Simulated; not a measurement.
The system is CaPb3.

```
CELL_PARAMETERS angstrom
4.89100 0.00000 0.00000
0.00000 4.89100 0.00000
0.00000 0.00000 4.89100
ATOMIC_POSITIONS crystal
Pb 0.50000 0.50000 0.00000
Pb 0.50000 0.00000 0.50000
Pb 0.00000 0.50000 0.50000
Ca 0.00000 0.00000 0.00000
```

Base run:

| Property | Result |
| --- | --- |
| Program | unnamed code |
| Functional | LDA |
| Potentials or basis | all-electron LAPW, scalar-relativistic |
| Cutoff | 147 eV |
| Density cutoff | 586 eV |
| Basis error allowed | 0.002 eV/atom |
| k mesh | 6 × 6 × 6 |
| Occupations | fermi-dirac, width 0.05 eV |
| Spin | no spin polarisation |

Its results: pressure -2.5 GPa.

Task: The run is repeated on the same cell with these changes: functional from LDA to r2SCAN. What comes out?

Result: Pressure 0.6 GPa.

Not every run made on this cell is shown here.

Timing: of two timed runs behind this (inputs of 4 atoms), the shorter took 70 s of wall time and the longer 71 s, on 2 threads of Intel Xeon at 2.5 GHz (Skylake/Cascade Lake). The hosts were shared with other jobs. The program was a development build.
